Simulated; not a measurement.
# Sr3Ti2O7 under strain: Field gradients at the nuclei

The cell is a COD entry, relaxed with PBE at fixed cell and then changed (z stretched by 2 %, ions relaxed).

```
CELL_PARAMETERS angstrom
-1.94950 1.94950 10.40400
1.94950 -1.94950 10.40400
1.94950 1.94950 -10.40400
ATOMIC_POSITIONS crystal
Sr 0.50000 0.50000 0.00000
Sr 0.31529 0.31529 0.00000
Sr 0.68471 0.68471 0.00000
Ti 0.09749 0.09749 0.00000
Ti 0.90251 0.90251 0.00000
O 0.00000 0.00000 0.00000
O 0.19310 0.19310 0.00000
O 0.80690 0.80690 0.00000
O 0.59623 0.09623 0.50000
O 0.09623 0.59623 0.50000
O 0.40377 0.90377 0.50000
O 0.90377 0.40377 0.50000
```

Atom numbers follow the list; atoms alike are taken as one site, whose name carries the number of the first.

Level of theory: DFT, PBE, plane waves and PAW, scalar-relativistic, 420 eV cutoff, Γ-centred 11×11×11 k-points, Fermi–Dirac smearing 0.02 eV.

Conventions: |V_zz| ≥ |V_yy| ≥ |V_xx|, η = (V_xx − V_yy)/V_zz, C_Q = eQV_zz/h.

87Sr: I = 9/2, Q = 305.0 mb; Ti-47: I = 5/2, Q = 302.0 mb; ¹⁷O: I = 5/2, Q = -25.58 mb. Q values from Pyykkö, Mol. Phys. 116, 1328 (2018).

| site | atoms (order as listed) | first shell | V_zz (10²¹ V/m²) | η | C_Q (MHz) |
| --- | --- | --- | --- | --- | --- |
| Sr1 | 1 | 12 O at 2.76–2.79 Å | 1.54 | 0.00 | 11.3 |
| Sr2 | 2, 3 | 9 O at 2.54–2.76 Å | -3.13 | 0.00 | -23.1 |
| Ti | 4, 5 | 6 O at 1.95–2.03 Å | 1.46 | 0.00 | 10.7 |
| O6 | 6 | 2 Ti at 2.03 Å, angle 180°; also 4 Sr at 2.76 Å | 2.05 | 0.00 | -1.27 |
| O7 | 7, 8 | 1 Ti at 1.99 Å; also 5 Sr at 2.54–2.76 Å | 0.015 | 0.00 | -0.009 |
| O9 | 9, 10, 11, 12 | 2 Ti at 1.95 Å, angle 178°; also 4 Sr at 2.68–2.79 Å | 1.12 | 0.05 | -0.691 |

An axis of threefold or higher order runs through Sr1, Sr2, Ti, O6 and O7, so V_zz lies along it and η is zero. At O9 V_zz points along the line of its two bonds (within 1°).

Without spin–orbit coupling (the program notes it for Sr) the gradients can shift by some per cent, and by up to a factor of two, as the program warns.

Run time: the run behind this (12 atoms in its input) needed 89 s (wall time) on 4 threads of Arm Neoverse V1, with a peak memory of 1.3 GiB. Command: `dft run input.yaml --threads 4 --pin off --max-ram 8192MiB --backend cpu --events-out ev --progress --plain --runs-dir out`. The host was shared, so the time is rough. The program was a development build.
